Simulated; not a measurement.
# TaTe5Pt: relaxation and properties, part 2 of 3

This session takes TaTe5Pt and sets out to relax cell and atoms and see whether it has a gap, which orbitals make up the states near it and how charge is shared.

DFT PBE+D3(BJ), scalar-relativistic, plane waves, PAW.

## (4) Relaxation repeated from the new cell

input.yaml

```yaml
crystal:
  lattice:
    - [1.8521858582, -6.5264888892, 0.0]
    - [1.8521858582, 6.5264888892, 0.0]
    - [0.0, 0.0, 15.5757056091]
  atoms:
    - { symbol: Ta, position: [0.5141751299, 0.4858248701, 0.75] }
    - { symbol: Ta, position: [0.4858248701, 0.5141751299, 0.25] }
    - { symbol: Te, position: [0.1773335689, 0.8226664311, 0.75] }
    - { symbol: Te, position: [0.8226664311, 0.1773335689, 0.25] }
    - { symbol: Te, position: [0.3853812325, 0.6146187675, 0.0814164503] }
    - { symbol: Te, position: [0.6146187675, 0.3853812325, 0.9185835497] }
    - { symbol: Te, position: [0.8981440099, 0.1018559901, 0.8513275978] }
    - { symbol: Te, position: [0.1018559901, 0.8981440099, 0.1486724022] }
    - { symbol: Te, position: [0.1018559901, 0.8981440099, 0.3513275978] }
    - { symbol: Te, position: [0.8981440099, 0.1018559901, 0.6486724022] }
    - { symbol: Te, position: [0.3853812325, 0.6146187675, 0.4185835497] }
    - { symbol: Te, position: [0.6146187675, 0.3853812325, 0.5814164503] }
    - { symbol: Pt, position: [0.0, 0.0, 0.0] }
    - { symbol: Pt, position: [0.0, 0.0, 0.5] }
basis:
  ecutwfc: 420
kpoints:
  mp_grid: { grid: [10, 10, 4] }
hamiltonian:
  xc: pbe
  dispersion: d3bj
scf:
  occupations: { method: gaussian, width: 0.1 }
output:
  forces: true
  stress: true
  eigenvalues: true
relax:
  adjacent_minimum: "off"
  f_tol: 0.005
  max_steps: 80
  cell: { stress_tol: 0.05 }
```

Command:

```console
dft run input.yaml --threads 8 --pin off --max-ram 22528MiB --backend cpu --events-out ev --progress --plain --runs-dir out
```

Log:

```text
Warning: RAYON_NUM_THREADS=8 ignored (pool sized by the plan → 8); use --threads N
Engine: dft, aarch64-unknown-linux-gnu
Pseudopotentials: kind: paw
Pseudopotential: Ta, paw, valence charge 13, recommended cutoff 420 eV (normal), Ta.paw
Pseudopotential: Te, paw, valence charge 16, recommended cutoff 420 eV (normal), Te.paw
Pseudopotential: Pt, paw, valence charge 18, recommended cutoff 420 eV (normal), Pt.paw
Functional definition: PBE
  parameter kappa = 0.804
  parameter beta = 0.06672455060314922
  exchange = pbe_x(kappa = kappa, mu = beta*pi^2/3)
  correlation = pbe_c(beta = beta)
Crystal: 14 atoms, lattice volume = 376.567 Å³
Basis set: ecut = 420 eV, 7363 PW (Γ), exchange–correlation on 96×96×216 points (8 copies of the dense FFT grid, shifted against one another)
Bands: 134, of which v1, the nominal top of the filled ones, is band 111 counted from 1 (110 counted from 0)
Symmetry: 8 space group operations
Space group: Cmcm (ITA 63), of the structure as read, at distance tolerance 7.2e-5 Å
k-points: 93 of 400
Non-local potential: Ta, projectors of the file, l = 0: 3, l = 1: 2, l = 2: 2, l = 3: 1
Non-local potential: Te, projectors of the file, l = 0: 2, l = 1: 2, l = 2: 2, l = 3: 2
Non-local potential: Pt, projectors of the file, l = 0: 3, l = 1: 2, l = 2: 2, l = 3: 1
PAW form: soft (Blöchl's): semilocal exchange-correlation on the pseudo side does not see the compensation charge
PAW one-centre angular grid: Ta, 590 points (default); XC on 64 Gauss nodes
PAW one-centre angular grid: Te, 590 points (default); XC on 64 Gauss nodes
PAW one-centre angular grid: Pt, 590 points (default); XC on 64 Gauss nodes
Initial density: superposition of atomic densities (neutral atoms: chi_scale 0, normalization atom), corrected by the library's trained network
Initial wavefunctions: pseudopotential atomic-orbital guess
Functional: x = pbe(κ = 0.804, μ = 0.2195149727645171), c = pbe(β = 0.06672455060314922)
SCF iter   1: F=—  HF=-114721.908274 eV  |F-HF|=—  |Δ(HF+E_count)|=         —  Δρ=3.18e-3  dr2=5.08e-2  ethr=1.77e-3  ⟨swp⟩=6.3  Hψ=47367  notcnv=0  defer=248
preconditioner: auto → LDOS  [metal: Δε(μ)=0.027 eV  Ē_g=8.209 eV  σ=0.100 eV  W_gap=0.15  n_scr=104 (ndim 8)  ℏωp=18.2 eV  f_vac=0.061  D(μ)=2.61/eV (n_scr^D=10)  β→1.0]
SCF iter   2: F=—  HF=-114721.951312 eV  |F-HF|=—  |Δ(HF+E_count)|=   4.30e-2  Δρ=3.48e-3  dr2=2.27e-1  ethr=2.29e-5  ⟨swp⟩=2.5  Hψ=24184  notcnv=0  defer=1399
SCF iter   3: F=—  HF=-114721.921833 eV  |F-HF|=—  |Δ(HF+E_count)|=   2.95e-2  Δρ=1.12e-3  dr2=2.08e-2  ethr=2.29e-5  ⟨swp⟩=2.0  Hψ=18250  notcnv=0  defer=1399
SCF iter   4: F=—  HF=-114721.919554 eV  |F-HF|=—  |Δ(HF+E_count)|=   2.28e-3  Δρ=2.85e-4  dr2=7.76e-4  ethr=9.37e-6  ⟨swp⟩=2.0  Hψ=13909  notcnv=0  defer=1399
SCF iter   5: F=—  HF=-114721.919360 eV  |F-HF|=—  |Δ(HF+E_count)|=   1.94e-4  Δρ=4.85e-5  dr2=1.14e-5  ethr=3.50e-7  ⟨swp⟩=2.0  Hψ=18213  notcnv=0  defer=1399
SCF iter   6: F=—  HF=-114721.919413 eV  |F-HF|=—  |Δ(HF+E_count)|=   5.34e-5  Δρ=1.51e-5  dr2=1.35e-6  ethr=5.12e-9  ⟨swp⟩=2.0  Hψ=20010  notcnv=0  defer=384
SCF iter   7: F=-114721.919413 eV  HF=-114721.919413 eV  |F-HF|=4.30e-8  |Δ(HF+E_count)|=   2.28e-7  Δρ=4.49e-6  dr2=6.54e-8  ethr=4.50e-11  ⟨swp⟩=10.2  Hψ=67662  notcnv=0
SCF 1 converged in 7 iterations: F = -114721.919413 eV  dr2 = 6.54e-8
relax step   1: F+E_penalty+E_count = -114721.91941338 eV  Δ(F+E_penalty+E_count) = +0.000e0 eV  max|allowed force component| = 3.683e-3 eV/Å  Δτ_max = 0.0000 Å  P = -0.009 GPa  Ω = 376.567 Å³  (7 SCF iters, dr2 threshold 1.00e-7 eV, accepted)
Initial density: handed on by an earlier stage of this run
Initial wavefunctions: pseudopotential atomic-orbital guess (no wavefunctions were taken with the density)
iter 1 solved again at ethr=2.23e-7 eV; its pass at ethr=3.10e-3 eV (dr2=4.96e-4 eV) is discarded
SCF iter   1: F=—  HF=-114721.919368 eV  |F-HF|=—  |Δ(HF+E_count)|=         —  Δρ=4.46e-6  dr2=6.80e-8  ethr=2.23e-7  ⟨swp⟩=4.0  Hψ=80112  notcnv=0
eigensolver tolerance schedule: the retry pair's looser diagonalisation over-reported the residual by 7293.15 of it (diagonalisation noise at 1.11 of the residual, at the tolerance the schedule requests for it); recorded, not acted on — ethr = c·dr2/N_el stays at c = 1.0e-1
preconditioner: auto → LDOS  [metal: Δε(μ)=0.029 eV  Ē_g=8.207 eV  σ=0.100 eV  W_gap=0.16  n_scr=104 (ndim 8)  ℏωp=18.2 eV  f_vac=0.061  D(μ)=2.64/eV (n_scr^D=10)  β→1.0]
SCF iter   2: F=—  HF=-114721.919413 eV  |F-HF|=—  |Δ(HF+E_count)|=   4.55e-5  Δρ=2.51e-6  dr2=6.18e-8  ethr=3.06e-11  ⟨swp⟩=3.0  Hψ=27434  notcnv=0
SCF iter   3: F=—  HF=-114721.919413 eV  |F-HF|=—  |Δ(HF+E_count)|=   1.20e-8  Δρ=1.18e-6  dr2=1.89e-8  ethr=2.79e-11  ⟨swp⟩=2.0  Hψ=21843  notcnv=0
SCF iter   4: F=—  HF=-114721.919413 eV  |F-HF|=—  |Δ(HF+E_count)|=  5.38e-10  Δρ=7.73e-7  dr2=5.21e-9  ethr=8.51e-12  ⟨swp⟩=2.0  Hψ=14134  notcnv=0
SCF iter   5: F=—  HF=-114721.919413 eV  |F-HF|=—  |Δ(HF+E_count)|=  8.15e-10  Δρ=2.14e-7  dr2=3.48e-10  ethr=2.35e-12  ⟨swp⟩=2.2  Hψ=14741  notcnv=0
SCF iter   6: F=-114721.919413 eV  HF=-114721.919413 eV  |F-HF|=1.46e-11  |Δ(HF+E_count)|=  5.82e-11  Δρ=3.80e-8  dr2=1.03e-11  ethr=1.00e-12  ⟨swp⟩=6.6  Hψ=44568  notcnv=0
SCF 2 converged in 6 iterations: F = -114721.919413 eV  dr2 = 1.03e-11
relax step   2: F+E_penalty+E_count = -114721.91941340 eV  Δ(F+E_penalty+E_count) = -2.547e-8 eV  max|allowed force component| = 3.722e-3 eV/Å  Δτ_max = 0.0000 Å  P = -0.010 GPa  Ω = 376.567 Å³  stress off target by 2.34e-2 GPa  SCF on the basis re-selected at this cell (its energy is not comparable with the rows above)  (6 SCF iters)
basis re-selected at this cell: Δ(F+E_penalty+E_count) = -2.547e-8 eV, ΔP = -0.000 GPa vs the last step (what re-selecting the basis moved, of the pressure what is left beyond the Pulay correction that the steps carried, after the strain that the cell walked since its last selection, with what the two solves' SCF thresholds leave and, on support functions, any second-order correction that the steps lacked; it is no measure of the basis error at this ecutwfc). This SCF's stress stands 2.34e-2 GPa from its target on what of the cell is left free (relax.cell.stress_tol is 5.00e-2 GPa) and its largest allowed force component is 3.72e-3 eV/Å (relax.f_tol is 5.00e-3 eV/Å): within both
SCF converged after 6 iterations
Free energy (F): -114721.919413 eV
Harris-Foulkes:  -114721.919413 eV  (|F-HF|=1.46e-11)
Internal energy: -114721.906232 eV  (E = F + TS)
E sigma→0 (E₀):  -114721.912823 eV
Entropy (-TS):   -0.013181 eV (-0.942 meV/atom)
Fermi energy:    11.879566 eV
--- Per-component energies (eV) ---
  E_band       = -3239.861557
  E_kinetic    = 3823.632874
  E_local      = -19846.134667  (includes V_loc(G=0)·N_el)
  E_nonlocal   = -2674.541427
  E_hartree    = 11063.469803
  E_xc         = -2208.918614
  E_vxc        = -2062.832105  (∫ρ·V_xc dr)
  E_paw        = -82327.127437  (= ΣΔE_a)
  E_vpaw       = -4606.924694  (= ΣTr[D̂ρ^β])
  E_aug_tail   = -0.001095  (compensation charges beyond the density's cutoff)
  E_ewald      = -22545.148172
  E_disp       = -7.137497  (pairwise vdW)
  E_smearing   = -0.013181  (= −TS)
  E_closure    = 0.000000  (closes the sum)
  Σ components = -114721.919413   (vs F -114721.919413, Δ=0.00e0)
--- Forces (eV/Å), atoms counted from 1 ---
  atom   1  Ta     0.00000000    -0.00372172     0.00000000
  atom   2  Ta     0.00000000     0.00372172     0.00000000
  atom   3  Te     0.00000000     0.00366244     0.00000000
  atom   4  Te     0.00000000    -0.00366244     0.00000000
  atom   5  Te     0.00000000    -0.00035722     0.00179927
  atom   6  Te    -0.00000000     0.00035722    -0.00179927
  atom   7  Te     0.00000000    -0.00000971    -0.00109302
  atom   8  Te     0.00000000     0.00000971     0.00109302
  atom   9  Te     0.00000000     0.00000971    -0.00109302
  atom  10  Te     0.00000000    -0.00000971     0.00109302
  atom  11  Te     0.00000000    -0.00035722    -0.00179927
  atom  12  Te    -0.00000000     0.00035722     0.00179927
  atom  13  Pt     0.00000000     0.00000000    -0.00000000
  atom  14  Pt     0.00000000     0.00000000     0.00000000
  max |Σ_I F_I| component: 5.20e-18 eV/Å
--- Stress (GPa, compression-positive) ---
        0.001743       0.000000       0.000000
        0.000000      -0.023428       0.000000
        0.000000       0.000000      -0.006900
  P = ⅓ Tr σ = -0.0095 GPa (-0.095 kbar)
--- Band table (eV; the first three rows and the last of 93) ---
  k-point 0: bands = ["-86.8640", "-86.8640", "-56.4718", "-56.4718", "-41.1843", "-41.1843", "-41.0828", "-41.0828", "-41.0619", "-41.0619", "-25.3410", "-25.3409", "-25.3404", "-25.3398", "-25.3389", "-25.3389", "-25.3374", "-25.3367", "-25.2561", "-25.2550", "-25.2545", "-25.2536", "-25.2523", "-25.2522", "-25.2518", "-25.2517", "-25.2286", "-25.2279", "-25.2275", "-25.2267", "-25.1141", "-25.1111", "-25.0954", "-25.0924", "-25.0795", "-25.0792", "-25.0773", "-25.0772", "-25.0670", "-25.0669", "-25.0537", "-25.0536", "-25.0182", "-25.0182", "-25.0158", "-25.0157", "-25.0077", "-25.0076", "-25.0048", "-25.0048", "-25.0040", "-25.0040", "-25.0004", "-25.0004", "-24.9669", "-24.9669", "-24.9646", "-24.9646", "-24.9417", "-24.9417", "-23.0049", "-23.0049", "-22.9765", "-22.9765", "-22.8921", "-22.8920", "-1.6635", "-1.2873", "-0.8911", "0.0095", "0.3081", "0.3197", "0.6969", "1.0318", "1.0333", "1.3084", "5.7482", "5.7600", "6.0181", "6.2247", "6.7159", "6.7590", "6.9577", "7.2302", "7.2372", "7.4544", "7.6300", "7.9760", "8.1723", "8.1912", "8.5012", "8.5338", "8.6300", "9.5299", "9.6278", "9.6816", "9.7906", "9.8379", "9.8738", "10.0786", "10.2947", "10.5053", "10.5111", "10.7373", "10.9260", "11.5013", "11.5381", "11.6692", "12.0589", "12.0938", "12.1647", "12.7165", "12.8445", "13.0218", "13.1771", "13.3739", "13.7328", "13.7752", "13.9370", "14.1352", "14.3711", "14.5686", "14.7345", "14.9615", "15.0657", "15.1728", "16.2107", "16.3763", "16.4298", "16.7089", "16.8497", "17.1345", "17.6262", "18.0086"]
  k-point 1: bands = ["-86.8640", "-86.8640", "-56.4718", "-56.4718", "-41.1843", "-41.1843", "-41.0828", "-41.0828", "-41.0619", "-41.0619", "-25.3410", "-25.3409", "-25.3403", "-25.3399", "-25.3389", "-25.3389", "-25.3373", "-25.3368", "-25.2560", "-25.2553", "-25.2542", "-25.2536", "-25.2523", "-25.2522", "-25.2518", "-25.2518", "-25.2285", "-25.2281", "-25.2273", "-25.2267", "-25.1137", "-25.1116", "-25.0949", "-25.0928", "-25.0794", "-25.0792", "-25.0773", "-25.0772", "-25.0670", "-25.0669", "-25.0537", "-25.0536", "-25.0182", "-25.0182", "-25.0158", "-25.0157", "-25.0077", "-25.0076", "-25.0048", "-25.0048", "-25.0040", "-25.0040", "-25.0004", "-25.0004", "-24.9669", "-24.9669", "-24.9646", "-24.9646", "-24.9417", "-24.9417", "-23.0049", "-23.0049", "-22.9765", "-22.9765", "-22.8920", "-22.8920", "-1.6302", "-1.3899", "-0.7389", "-0.1554", "0.3166", "0.3200", "0.8338", "1.0321", "1.0330", "1.2434", "5.8008", "5.8144", "6.0430", "6.1067", "6.5580", "6.7402", "6.9561", "7.2312", "7.2362", "7.6606", "7.7154", "7.8832", "8.1524", "8.3140", "8.5051", "8.5281", "8.6960", "9.4015", "9.5521", "9.6593", "9.6773", "9.7592", "9.8641", "10.1172", "10.1201", "10.3986", "10.7792", "10.8966", "11.0582", "11.5272", "11.5327", "11.5338", "12.1593", "12.1987", "12.3172", "12.7032", "12.7361", "12.8922", "13.0942", "13.4524", "13.5081", "13.7802", "13.9838", "13.9899", "14.4985", "14.6596", "14.7157", "14.9802", "15.0528", "15.1310", "16.1785", "16.3497", "16.4797", "16.7974", "16.9547", "17.2746", "17.7288", "18.0833"]
  k-point 2: bands = ["-86.8640", "-86.8640", "-56.4718", "-56.4718", "-41.1843", "-41.1843", "-41.0828", "-41.0828", "-41.0619", "-41.0619", "-25.3409", "-25.3409", "-25.3401", "-25.3401", "-25.3389", "-25.3389", "-25.3370", "-25.3370", "-25.2557", "-25.2557", "-25.2539", "-25.2539", "-25.2522", "-25.2522", "-25.2518", "-25.2518", "-25.2284", "-25.2284", "-25.2270", "-25.2270", "-25.1127", "-25.1127", "-25.0938", "-25.0938", "-25.0793", "-25.0793", "-25.0773", "-25.0773", "-25.0670", "-25.0670", "-25.0536", "-25.0536", "-25.0182", "-25.0182", "-25.0158", "-25.0158", "-25.0076", "-25.0076", "-25.0048", "-25.0048", "-25.0040", "-25.0040", "-25.0004", "-25.0004", "-24.9669", "-24.9669", "-24.9646", "-24.9646", "-24.9417", "-24.9417", "-23.0049", "-23.0049", "-22.9765", "-22.9765", "-22.8920", "-22.8920", "-1.5337", "-1.5337", "-0.4534", "-0.4534", "0.3200", "0.3200", "1.0318", "1.0318", "1.0668", "1.0668", "5.9055", "5.9055", "5.9988", "5.9988", "6.5102", "6.5102", "7.2337", "7.2337", "7.3041", "7.3041", "7.9973", "7.9973", "8.2307", "8.2307", "8.5157", "8.5157", "8.9505", "8.9505", "9.6057", "9.6057", "9.6497", "9.6497", "9.9560", "9.9560", "10.2364", "10.2364", "10.9709", "10.9709", "11.2965", "11.2965", "11.5411", "11.5411", "12.4482", "12.4482", "12.4554", "12.4554", "12.6611", "12.6611", "13.1097", "13.1097", "13.7464", "13.7464", "13.8992", "13.8992", "14.6434", "14.6434", "14.8779", "14.8779", "15.0431", "15.0431", "16.2600", "16.2600", "16.6195", "16.6195", "17.4374", "17.4374", "17.8514", "17.8514"]
  k-point 92: bands = ["-86.8640", "-86.8640", "-56.4718", "-56.4718", "-41.1843", "-41.1843", "-41.0828", "-41.0828", "-41.0619", "-41.0619", "-25.3410", "-25.3410", "-25.3401", "-25.3401", "-25.3389", "-25.3389", "-25.3370", "-25.3370", "-25.2558", "-25.2558", "-25.2539", "-25.2539", "-25.2522", "-25.2522", "-25.2519", "-25.2519", "-25.2283", "-25.2283", "-25.2271", "-25.2271", "-25.1126", "-25.1126", "-25.0937", "-25.0937", "-25.0792", "-25.0792", "-25.0771", "-25.0771", "-25.0670", "-25.0670", "-25.0537", "-25.0537", "-25.0183", "-25.0183", "-25.0165", "-25.0165", "-25.0074", "-25.0074", "-25.0051", "-25.0051", "-25.0041", "-25.0041", "-25.0003", "-25.0003", "-24.9669", "-24.9669", "-24.9641", "-24.9641", "-24.9416", "-24.9416", "-23.0048", "-23.0048", "-22.9765", "-22.9765", "-22.8920", "-22.8920", "-1.2196", "-1.2196", "-0.3828", "-0.3828", "-0.2194", "-0.2194", "0.7582", "0.7582", "1.1791", "1.1791", "5.7827", "5.7827", "6.3519", "6.3519", "7.1824", "7.1824", "7.2356", "7.2356", "7.7288", "7.7288", "8.3703", "8.3703", "8.4573", "8.4573", "8.5284", "8.5284", "8.9280", "8.9280", "9.1804", "9.1804", "9.8579", "9.8579", "9.9033", "9.9033", "10.0863", "10.0863", "10.3417", "10.3417", "10.7080", "10.7080", "11.0029", "11.0029", "12.1768", "12.1768", "12.3070", "12.3070", "12.4842", "12.4842", "13.3556", "13.3556", "13.9238", "13.9238", "14.0164", "14.0164", "14.6775", "14.6775", "14.7323", "14.7323", "15.3889", "15.3889", "15.4827", "15.4827", "17.2205", "17.2205", "17.7139", "17.7139", "17.9529", "17.9529"]
--- Relaxed structure (1 steps of the walk, 1 accepted, 1 SCFs on fresh bases) ---
  F+E_penalty+E_count = -114721.91941340 eV   max|allowed force component| = 3.722e-3 eV/Å   (the final SCF, on the basis selected at the relaxed cell)
  cell:  # Å, volume = 376.5667 Å³
    - [1.8521858582, -6.5264888892, 0.0]
    - [1.8521858582, 6.5264888892, 0.0]
    - [0.0, 0.0, 15.5757056091]
  atoms:
    - { symbol: Ta, position: [0.5141751299, 0.4858248701, 0.75] }
    - { symbol: Ta, position: [0.4858248701, 0.5141751299, 0.25] }
    - { symbol: Te, position: [0.17733356889999996, 0.8226664311, 0.75] }
    - { symbol: Te, position: [0.8226664311, 0.17733356889999996, 0.25] }
    - { symbol: Te, position: [0.3853812325, 0.6146187675, 0.0814164503] }
    - { symbol: Te, position: [0.6146187675, 0.3853812325, 0.9185835497] }
    - { symbol: Te, position: [0.8981440099, 0.10185599010000007, 0.8513275978] }
    - { symbol: Te, position: [0.10185599010000007, 0.8981440099, 0.1486724022] }
    - { symbol: Te, position: [0.10185599010000007, 0.8981440099, 0.3513275978] }
    - { symbol: Te, position: [0.8981440099, 0.10185599010000007, 0.6486724022] }
    - { symbol: Te, position: [0.3853812325, 0.6146187675, 0.4185835497] }
    - { symbol: Te, position: [0.6146187675, 0.3853812325, 0.5814164503] }
    - { symbol: Pt, position: [0.0, 0.0, 0.0] }
    - { symbol: Pt, position: [0.0, 0.0, 0.5] }
```

Run time: 1.8 min. Hardware: 8 threads of Arm Neoverse V1, shared host; peak memory 4.2 GiB.

The steps of the relaxation:

| step | energy from step 1 (eV/cell) | largest force component (eV/Å) | pressure (GPa) | volume (Å³) |
| --- | --- | --- | --- | --- |
| 1 | 0.0000 | 0.0037 | -0.01 | 376.57 |
| 2 | 0.0000 | 0.0037 | -0.01 | 376.57 |

Step 1 is the start. Step 2 repeats the geometry before it on a plane-wave basis chosen anew for that cell, so its energy need not be comparable with the rows above.

Lengths and angles in the start's conventional setting:

|  | before | after | change |
| --- | --- | --- | --- |
| a (Å) | 3.704 | 3.704 | 0.0 % |
| b (Å) | 13.053 | 13.053 | 0.0 % |
| c (Å) | 15.576 | 15.576 | 0.0 % |
| volume (Å³/atom) | 26.90 | 26.90 | 0.0 % |
| shortest distance (Å) | 2.670 | 2.670 | 0.0 % |
| space group (0.01 Å) | Cmcm | Cmcm | same |

The run keeps the 8 symmetry operations of the start, so it could not have lowered the symmetry.

(Continued in part 3 of 3.)
